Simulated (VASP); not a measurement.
# Bi2Te2Se (R-3m) in VASP: a series of runs, part 2 of 2

VASP 6.6.1.

**3. Band structure, TB-mBJ**

POSCAR

```
Bi2Te2Se
1.0
    2.1609687617      1.2476358963     10.5855712543
   -2.1609687617      1.2476358963     10.5855712543
    0.0000000000     -2.4952717926     10.5855712543
Bi Te Se
2 2 1
Direct
    0.3917212400      0.3917212400      0.3917212400
    0.6082787600      0.6082787600      0.6082787600
    0.7804048700      0.7804048700      0.7804048700
    0.2195951300      0.2195951300      0.2195951300
    0.0000000000      0.0000000000      0.0000000000
```

INCAR.step1

```
SYSTEM = Bi2Te2Se
ALGO = Normal ; EDIFF = 1E-5
ENCUT = 520 ; GGA = PE
ISIF = 2 ; ISMEAR = 0
KPAR = 2 ; LASPH = .TRUE.
LCHARG = .FALSE. ; LREAL = .FALSE.
LWAVE = .TRUE. ; NELM = 80
PREC = Accurate ; SIGMA = 0.02
```

INCAR.step2

```
SYSTEM = Bi2Te2Se
ALGO = Normal ; EDIFF = 1E-6
ENCUT = 520 ; ISIF = 2
ISMEAR = 0 ; ISTART = 1
KPAR = 2 ; LASPH = .TRUE.
LCHARG = .FALSE. ; LREAL = .FALSE.
LWAVE = .FALSE. ; METAGGA = MBJ
NELM = 80 ; PREC = Accurate
SIGMA = 0.02
```

KPOINTS

```
k-points
0
G
  8 8 8
  0 0 0
```

KPOINTS_OPT

```
path GLB1,BZGX,QFP1Z,LP
10
line-mode
reciprocal
 0.0000000000  0.0000000000  0.0000000000  G
 0.5000000000  0.0000000000  0.0000000000  L

 0.5000000000  0.0000000000  0.0000000000  L
 0.5000000000  0.1759276236 -0.1759276236  B1

 0.8240723764  0.5000000000  0.1759276236  B
 0.5000000000  0.5000000000  0.5000000000  Z

 0.5000000000  0.5000000000  0.5000000000  Z
 0.0000000000  0.0000000000  0.0000000000  G

 0.0000000000  0.0000000000  0.0000000000  G
 0.3379638118  0.0000000000 -0.3379638118  X

 0.6620361882  0.3379638118  0.0000000000  Q
 0.5000000000  0.5000000000  0.0000000000  F

 0.5000000000  0.5000000000  0.0000000000  F
 0.6620361882  0.6620361882  0.1759276236  P1

 0.6620361882  0.6620361882  0.1759276236  P1
 0.5000000000  0.5000000000  0.5000000000  Z

 0.5000000000  0.0000000000  0.0000000000  L
 0.8240723764  0.3379638118  0.3379638118  P
```

Potentials or basis: VASP PAW PBE potentials, release 64 (Bi_d, Te, Se).

The run is started by

```bash
> cat potpaw_PBE.64/Bi_d/POTCAR potpaw_PBE.64/Te/POTCAR potpaw_PBE.64/Se/POTCAR > POTCAR
> cp INCAR.step1 INCAR
> mpirun -np 2 vasp_std > vasp.out
> cp INCAR.step2 INCAR
> mpirun -np 2 vasp_std > vasp.out
```

OUTCAR:

```text
SYSTEM = Bi2Te2Se
   EDIFF = 1E-6
   ENCUT = 520
   ISIF = 2
   ISMEAR = 0
   ISTART = 1
   LASPH = .TRUE.
   LREAL = .FALSE.
   METAGGA = MBJ
   NELM = 80
   PREC = Accurate

 ion  position               nearest neighbor table
   1  0.392  0.392  0.392-   3 3.05   3 3.05   3 3.05   5 3.11   5 3.11   5 3.11
   2  0.608  0.608  0.608-   4 3.05   4 3.05   4 3.05   5 3.11   5 3.11   5 3.11
   3  0.780  0.780  0.780-   1 3.05   1 3.05   1 3.05
   4  0.220  0.220  0.220-   2 3.05   2 3.05   2 3.05
   5  0.000  0.000  0.000-   2 3.11   2 3.11   1 3.11   1 3.11   2 3.11   1 3.11

  LATTYP: Found a trigonal (rhomboedric) cell.
 ALAT       =    10.8756930859
 COS(alpha) =     0.9210389187

  Lattice vectors:

 A1 = (   2.1609687617,   1.2476358963,  10.5855712543)
 A2 = (  -2.1609687617,   1.2476358963,  10.5855712543)
 A3 = (   0.0000000000,  -2.4952717926,  10.5855712543)

Analysis of symmetry for initial positions (statically):
=====================================================================
 Subroutine PRICEL returns:
 Original cell was already a primitive cell.

 Routine SETGRP: Setting up the symmetry group for a
 trigonal (rhombohedral) supercell.

 Subroutine GETGRP returns: Found 12 space group operations
 (whereof 12 operations were pure point group operations)
 out of a pool of 12 trial point group operations.

The static configuration has the point symmetry D_3d.

Analysis of symmetry for dynamics (positions and initial velocities):
=====================================================================
 Subroutine PRICEL returns:
 Original cell was already a primitive cell.

 Routine SETGRP: Setting up the symmetry group for a
 trigonal (rhombohedral) supercell.

 Subroutine GETGRP returns: Found 12 space group operations
 (whereof 12 operations were pure point group operations)
 out of a pool of 12 trial point group operations.

The dynamic configuration has the point symmetry D_3d.

 Subroutine INISYM returns: Found 12 space group operations
 (whereof 12 operations are pure point group operations),
[... 125 lines left out ...]
  Thomas-Fermi vector in A             =   2.207147
   LORBIT       =      0    0 simple, 1 ext, 2 COOP (PROOUT), +10 PAW based schemes
   METAGGA = MBJ    functional components
   LHFCALC =     F    Hartree Fock is set to
   AEXX    =    0.0000 exact exchange contribution
   IVDW    =     0    specifies the selected vdW correction
   LEPSILON=     F    determine dielectric tensor
   LRPA    =     F    only Hartree local field effects (RPA)
 non-spin polarized calculation
 Gauss-broadening in eV      SIGMA  =   0.02
  energy-cutoff  :      520.00
  volume of cell :      171.24
 maximum number of plane-waves:      4636
 NGX is ok and might be reduce to    84
   NGX = 41   NGY = 41   NGZ = 41

 number of electron      47.9999994 magnetization

 Free energy of the ion-electron system (eV)
  ---------------------------------------------------
  ext. energy  EPLUGINS =         0.00000000
  ---------------------------------------------------
  free energy    TOTEN  =      3158.12462873 eV

  energy without entropy =     3158.12462873  energy(sigma->0) =     3158.12462873

 E-fermi :   4.9692     XC(G=0):  -8.2934

 val. band max:        4.8169908177   @ k =   0.0000   0.0000   0.0000
 cond. band min:       5.7687945183   @ k =   0.0000   0.0000   0.0000
 fundamental gap:      0.9518037005
 Fermi energy:         4.9691944394

 k-point     1 :       0.0000    0.0000    0.0000
  band No.  band energies     occupation
      1     -18.5877      2.00000
      2     -18.5877      2.00000
      3     -18.5862      2.00000
      4     -18.5862      2.00000
      5     -18.5642      2.00000
      6     -18.5627      2.00000
[... 733 lines left out ...]
     27       7.3237      0.00000
     28       7.8823      0.00000

 [... further k-points ...]

------------------------ aborting loop because EDIFF is reached ----------------------------------------

  FORCE on cell =-STRESS in cart. coord.  units (eV):
  Direction    XX          YY          ZZ          XY          YZ          ZX
  --------------------------------------------------------------------------------------
  -------------------------------------------------------------------------------------
  Total      -74.7029682    -74.7029682    -73.9062347     -0.0000000      0.0000000      0.0000000
  in kB     -698.9506933   -698.9506934   -691.4961375     -0.0000000      0.0000000      0.0000000
  external PRESSURE =    -696.4658414 kB  Pullay stress =       0.0000000 kB

 VOLUME and BASIS-vectors are now :
 -----------------------------------------------------------------------------
  energy-cutoff  :      520.00
  volume of cell :      171.24
      direct lattice vectors                 reciprocal lattice vectors
     2.160968762  1.247635896 10.585571254     0.231377708  0.133585982  0.031489404
    -2.160968762  1.247635896 10.585571254    -0.231377708  0.133585982  0.031489404
     0.000000000 -2.495271793 10.585571254     0.000000000 -0.267171964  0.031489404

 POSITION                                       TOTAL-FORCE (eV/Angst)
 -----------------------------------------------------------------------------------
      0.00000      0.00000     12.43978         0.000000     -0.000000      0.514817
      0.00000      0.00000     19.31693         0.000000     -0.000000     -0.514817
      0.00000      0.00000     24.78309         0.000000      0.000000      0.486898
      0.00000      0.00000      6.97362         0.000000      0.000000     -0.486898
      0.00000      0.00000      0.00000        -0.000000      0.000000     -0.000000
 -----------------------------------------------------------------------------------
    total drift:                               -0.000000     -0.000000     -0.000000

  FREE ENERGIE OF THE ION-ELECTRON SYSTEM (eV)
  ---------------------------------------------------
  free  energy   TOTEN  =      3158.1246287261 eV

  energy  without entropy=     3158.1246287261  energy(sigma->0) =     3158.12462873
```

Run time: 56 min. Hardware: 2 MPI ranks of Intel Xeon 6975P-C (Granite Rapids), shared host; peak memory 1.4 GiB.

Results:

- Band gap on the k mesh: 0.95 eV, direct
- Band gap along the path: 0.95 eV, direct

Levels at the corners of the path, in eV from the valence-band top:
```csv
point,band 22,band 23,band 24,band 25,band 26,band 27
Γ,-0.75,-0.75,0.00,0.95,1.52,1.52
L,-1.54,-0.96,-0.55,1.45,2.15,3.04
L,-1.54,-0.96,-0.55,1.45,2.15,3.04
B1,-1.49,-0.79,-0.60,1.89,2.57,3.05
B,-1.49,-0.79,-0.60,1.89,2.57,3.05
Z,-0.85,-0.85,-0.42,1.19,1.67,1.67
Z,-0.85,-0.85,-0.42,1.19,1.67,1.67
Γ,-0.75,-0.75,0.00,0.95,1.52,1.52
Γ,-0.75,-0.75,0.00,0.95,1.52,1.52
X,-1.48,-0.83,-0.60,1.90,2.77,2.83
Q,-1.48,-0.83,-0.60,1.90,2.77,2.83
F,-1.33,-1.15,-0.94,1.94,2.02,2.52
F,-1.33,-1.15,-0.94,1.94,2.02,2.52
P1,-1.13,-1.10,-0.95,1.81,2.17,2.40
P1,-1.13,-1.10,-0.95,1.81,2.17,2.40
Z,-0.85,-0.85,-0.42,1.19,1.67,1.67
L,-1.54,-0.96,-0.55,1.45,2.15,3.04
P,-1.13,-1.10,-0.95,1.81,2.17,2.40
```

Caveat: the PAW data sets were made with another functional, which shifts forces and pressure a little; spin-orbit coupling is left out, which as a rule narrows the gap of such compounds by several tenths of an eV.

**4. For comparison**

An earlier run on the cell as given: functional PBEsol; potentials or basis VASP PAW PBE potentials, release 64 (Bi_d, Te, Se); cutoff 520 eV; k mesh 7 × 7 × 7; occupations fermi-dirac, width 0.05 eV; no spin polarisation.

- Pressure: -1.4 GPa
- Largest force: 0.063 eV/Å
- Band gap on the k mesh: 0.40 eV, direct

**5. Overview**

| task | level | k mesh | smearing | ladder | gap on the mesh (eV) | pressure (GPa) | largest force (eV/Å) |
| --- | --- | --- | --- | --- | --- | --- | --- |
| band structure | PBEsol | 8 × 8 × 8 | gaussian 0.02 eV | gaps | 0.39 | -1.4 | 0.06 |
| band structure | TB-mBJ | 8 × 8 × 8 | gaussian 0.02 eV | gaps | 0.95 | - | - |
| single point | PBEsol | 7 × 7 × 7 | fermi-dirac 0.05 eV | free | 0.40 | -1.4 | 0.06 |

Alike in all rows: potentials or basis VASP PAW PBE potentials, release 64 (Bi_d, Te, Se); no spin polarisation; cell as given; cutoff (eV) 520.

On the cell as given the gap runs from 0.39 eV (PBEsol) to 0.95 eV (TB-mBJ); the meshes differ, which moves gaps too.

Caveats: the PAW data sets were made with another functional, which shifts forces and pressure a little; spin-orbit coupling is left out, which as a rule narrows the gap of such compounds by several tenths of an eV; an odd mesh through Γ misses points on the zone boundary, where band edges often lie (some runs).

Absolute energies hang on the potentials; compare differences alone.
